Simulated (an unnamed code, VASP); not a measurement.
Two plane-wave programs on GaP

```xyz
4
Lattice="0.0000 -2.7192 -2.7192 0.0000 2.7192 -2.7192 5.4385 0.0000 0.0000" Properties=species:S:1:pos:R:3 pbc="T T T"
Ga    2.7192    0.0000   -2.7192
Ga    0.0000    0.0000    0.0000
P     1.3596   -1.3596   -4.0788
P     4.0788   -1.3596   -1.3596
```

Alike in both runs: task single point; functional PBEsol; k mesh 6 × 6 × 4; occupations gaussian, width 0.05 eV; no spin polarisation.

|  | VASP | unnamed code |
| --- | --- | --- |
| version | VASP 6.6.1 | unnamed code |
| potentials or method | VASP PAW PBE potentials, release 64 (Ga_d, P) | scalar-relativistic, plane waves, PAW |
| plane-wave cutoff (eV) | 520 | 420 |
| valence electrons in the cell | 36 | 36 |

```csv
,VASP,unnamed code,unnamed code less VASP
gap on the k mesh at the Fermi level (eV),1.50,1.50,-0.002
least direct gap on the mesh (eV),1.50,1.50,-0.002
pressure (GPa),-0.1,0.0,+0.10
```

With one functional, cell and mesh, what is left measures potentials, basis and numerics.

Caveats: the PAW data sets were made with another functional, which shifts forces and pressure a little (VASP); the run breaks the cell's symmetry a little (VASP). A k mesh can miss the band edges.

Time and hardware:

|  | VASP | unnamed code |
| --- | --- | --- |
| wall time | not given | 5.1 s |
| run on | 1 core | 1 thread |
| processor | AMD EPYC 7R43 (Zen 3) | Arm Neoverse V1 |
| launch command | `mpirun -np 1 vasp_std > vasp.out` | `dft run input.yaml --threads 1 --pin off --max-ram 2560MiB --backend cpu --events-out ev --progress --plain --runs-dir out` |

Each run was timed once on a shared host, so it is rough. A time includes anything else that the run computed. The unnamed code was a development build. These times show the scale of the cost.
